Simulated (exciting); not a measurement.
A run of exciting sodium is set up as follows.

The input input.xml:

```xml
<input>
  <title>CeZn</title>
  <structure speciespath="./" tshift="false">
    <crystal scale="1">
      <basevect>6.991986661115 0.000000000000 0.000000000000</basevect>
      <basevect>0.000000000000 6.991986661115 0.000000000000</basevect>
      <basevect>0.000000000000 0.000000000000 6.991986661115</basevect>
    </crystal>
    <species speciesfile="Ce.xml" rmt="2.3">
      <atom coord="0.500000000000 0.500000000000 0.500000000000" bfcmt="0 0 -8"/>
    </species>
    <species speciesfile="Zn.xml" rmt="2">
      <atom coord="0.000000000000 0.000000000000 0.000000000000" bfcmt="0 0 0"/>
    </species>
  </structure>
  <groundstate do="fromscratch" ngridk="7 7 7" rgkmax="9" gmaxvr="14" lmaxapw="10" lmaxmat="10" lmaxvr="8" xctype="GGA_PBE_SOL" stype="Fermi Dirac" swidth="0.00183747" nempty="26" ValenceRelativity="iora*" epsengy="1e-05" epspot="1e-05" maxscl="90" tforce="true" outputlevel="normal">
    <spin reducebf="0.5"/>
  </groundstate>
</input>
```

Potentials or basis: all-electron LAPW+lo, shipped species files, valence relativity iora*.

Command:

```sh
$ OMP_NUM_THREADS=1 exciting_smp
```

**Question.** Estimate the band gap on the k mesh.

**Answer.** None (metal or under the smearing width).

**Question.** Predict the site moments.

**Answer.** Ce +0.70; Zn +0.01 μB.

**Question.** What does it give for the net moment?

**Answer.** 0.90 μB per cell.

Caveat: the magnetic or orbital state may not be the lowest; spin-orbit coupling is left out, which moves the levels of the heavy elements; without U or exact exchange the f levels are misplaced, which can close gaps and shift moments and volumes. The state reached can hang on the start; a lower one may exist.

Cost: the PBEsol single point behind this (2 atoms in its input) needed 6.5 min on one thread of Arm Neoverse V2. The host was shared with other jobs, which can slow a run.
